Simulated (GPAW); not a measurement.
The system is VSe2.

```
Se V
1.0
     3.35500    0.00000    0.00000
    -1.67750    2.90552    0.00000
     0.00000    0.00000    6.13400
Se V
2 1
Direct
  0.66667 0.33333 0.75000
  0.33333 0.66667 0.25000
  0.00000 0.00000 0.00000
```

```yaml
Program: GPAW 26.7.0
Task: relaxation of cell and atoms
Functional: PBEsol
Dispersion: D3
Potentials_or_basis: PAW data sets generated in the run's folder for this functional
Cutoff: 600 eV
Basis: pw
k_mesh: 6 × 6 × 3
Occupations: fermi-dirac, width 0.05 eV
Spin: collinear spin, ferromagnetic start
Starting_moments: "[0.0, 0.0, 2.0] μB"
```

At the start: pressure -2.5 GPa; volume 19.93 Å³/atom.

Question: How do energy, volume and symmetry change on relaxing?

Answer: Over 23 steps the energy falls by 22.7 meV/atom and the volume is 18.51 Å³/atom (-7.1 %); space group P-3m1 (No. 164, to 0.05 Å); moment 0.38 μB per cell.

The path:
```tsv
step	energy change (eV)	largest force (eV/Å)	pressure (GPa)	volume (Å³)
1	0.0000	0.2587	-2.54	59.79
2	-0.0058	0.2503	-2.45	59.61
3	-0.0165	0.2328	-2.27	59.24
4	-0.0302	0.2049	-1.97	58.71
5	-0.0441	0.1657	-1.56	58.04
6	-0.0552	0.1160	-1.04	57.27
7	-0.0610	0.0592	-0.43	56.44
8	-0.0607	0.0037	0.22	55.60
9	-0.0608	0.0045	0.22	55.60
10	-0.0609	0.0060	0.20	55.61
11	-0.0612	0.0082	0.19	55.62
12	-0.0616	0.0110	0.17	55.64
13	-0.0620	0.0143	0.14	55.65
14	-0.0624	0.0180	0.10	55.67
15	-0.0629	0.0219	0.07	55.69
16	-0.0635	0.0262	0.02	55.71
17	-0.0641	0.0309	-0.04	55.73
18	-0.0647	0.0354	-0.10	55.75
19	-0.0653	0.0394	-0.17	55.76
20	-0.0661	0.0424	-0.25	55.76
21	-0.0667	0.0441	-0.31	55.73
22	-0.0673	0.0442	-0.35	55.66
23	-0.0680	0.0422	-0.35	55.54
```

Final structure:
```
CELL_PARAMETERS angstrom
3.26919 0.00000 0.00000
-1.63459 2.83120 0.00000
0.00000 0.00000 6.00053
ATOMIC_POSITIONS crystal
Se 0.66667 0.33333 0.73752
Se 0.33333 0.66667 0.26248
V 0.00000 0.00000 0.00000
```

Caveat: the k mesh is coarse (spacing up to 0.36 Å⁻¹), so the values aren't converged; each step starts from the last one's moments, so a moment once lost doesn't come back; the real-space grid changes only in steps as the cell moves.

The PBEsol+D3 cell relaxation behind this (3 atoms in its input) took 11 min (wall time) on one thread of Arm Neoverse V1. The host was shared with other jobs, which can slow a run.
